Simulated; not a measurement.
**Li₆WO₆: do the settings matter for the field gradients?**

Cell: a Materials Project structure (computed, not necessarily an observed phase).

Space group R-3:H (No. 148); a = 5.6775, c = 13.5450 Å, γ = 120.00°.

| site | Wyckoff | site symmetry | x | y | z |
| --- | --- | --- | --- | --- | --- |
| Li | 18f | 1 | 0.3541 | 0.0722 | 0.5611 |
| W | 3a | -3. | 0.0000 | 0.0000 | 0.0000 |
| O | 18f | 1 | 0.3806 | 0.0645 | 0.4157 |

One atom of each set is listed; the run and its k-mesh use a cell of 13 atoms with edges of 5.58, 5.58, 5.58 Å.

Reference run. All values are calculated (DFT, PBE, plane waves and PAW (field gradients read without the response of the frozen cores, which leaves them typically 4 to 6 % off), scalar-relativistic, 420 eV cutoff, Γ-centred 4×4×4 k-points, Fermi–Dirac smearing 0.02 eV), not measured.

Task: The input is changed as follows: `scf.mixing.preconditioner`: not typed → kerker_dos; `hamiltonian.hubbard`: not typed → {sites: [{species: W, l: d, u_eff: 2.0}], double_counting: amf}; `scf.n_extra_bands`: not typed → 8. What happens to V_zz (10²¹ V/m²) and η?

Result: 

| site | V_zz reference | η reference | V_zz changed | η changed |
| --- | --- | --- | --- | --- |
| Li | -0.19 | 0.55 | -0.19 | 0.55 |
| W | 0.63 | 0.00 | 0.70 | 0.00 |
| O | -1.19 | 0.55 | -1.22 | 0.59 |

The largest change of V_zz is on W, from 0.63 to 0.70. In per cent, |V_zz| changes by +10 on W, +3 on O (all sites that start above 0.5). SCF iterations: 6 and 9.

On the reference run: Without spin–orbit coupling the gradients at and beside W can be off by some per cent, at some sites by more.

Time and hardware: of two timed runs behind this (inputs of 13 atoms), the shorter took 4.7 s of wall time and the longer 7.3 s, on one thread of Intel Xeon Platinum 8375C (Ice Lake). Launch command: `dft run input.yaml --threads 1 --pin off --max-ram 3072MiB --backend cpu --events-out ev --progress --plain --runs-dir out`. The hosts were shared, and the program was a development build.
